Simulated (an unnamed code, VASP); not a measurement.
This is a calculation of Cd for VASP 6.6.1.

File INCAR:

```
SYSTEM = Cd
PREC = Accurate
ENCUT = 520
EDIFF = 1E-7
ISMEAR = -1
SIGMA = 0.05
LREAL = .False.
LASPH = .True.
NELM = 80
ALGO = Normal
ISIF = 2
LWAVE = .False.
LCHARG = .False.
GGA = PE
NBANDS = 12
```

The input KPOINTS:

```
Automatic mesh
0
Gamma
  10 10 10
  0 0 0
```

POSCAR

```
Cd
1.0
   -1.7478970447      1.7478970447      1.7478970447
    1.7478970447     -1.7478970447      1.7478970447
    1.7478970447      1.7478970447     -1.7478970447
Cd
1
Direct
    0.0000000000      0.0000000000      0.0000000000
```

Potentials or basis: VASP PAW PBE potentials, release 64 (Cd).

The run is started by

```console
$ cat potpaw_PBE.64/Cd/POTCAR > POTCAR
$ mpirun -np 1 vasp_std > vasp.out
```

Set up the same calculation for the unnamed code. Potentials there: unnamed-code PAW.

As run (the cutoff follows the program's own potentials):

Contents of input.yaml:

```yaml
crystal:
  lattice:
    - [-1.7478970447, 1.7478970447, 1.7478970447]
    - [1.7478970447, -1.7478970447, 1.7478970447]
    - [1.7478970447, 1.7478970447, -1.7478970447]
  atoms:
    - { symbol: Cd, position: [0.0, 0.0, 0.0] }
hamiltonian:
  xc: pbe
  pseudopotentials: { kind: paw }
kpoints:
  mp_grid: { grid: [10, 10, 10] }
scf:
  occupations: { method: fermi_dirac, width: 0.05 }
output:
  forces: true
  stress: true
  eigenvalues: true
```

Potentials or basis: unnamed-code PAW.

Run with:

```console
$ dft run input.yaml --threads 1 --pin off --max-ram 3584MiB --backend cpu --events-out ev --progress --plain --runs-dir out
```

Both were run:

|  | VASP | unnamed code | unnamed code less VASP |
| --- | --- | --- | --- |
| gap on the k mesh at the Fermi level (eV) | none | none | - |
| pressure (GPa) | 4.5 | 4.2 | -0.31 |

A gap of «none» marks a metal or a gap that the smearing closes. The two sets of potentials don't hold the same shells in valence.

Time and hardware:

|  | VASP | unnamed code |
| --- | --- | --- |
| wall time | not given | 1.1 s |
| run on | 1 core | 1 thread |
| processor | Intel Xeon Platinum 8375C (Ice Lake) | Intel Xeon at 2.3 GHz |
| launch command | `mpirun -np 1 vasp_std > vasp.out` | `dft run input.yaml --threads 1 --pin off --max-ram 3584MiB --backend cpu --events-out ev --progress --plain --runs-dir out` |

Each time is that of a single run on a shared host, so it is rough. A time includes anything else that the run computed. The unnamed code was a development build.
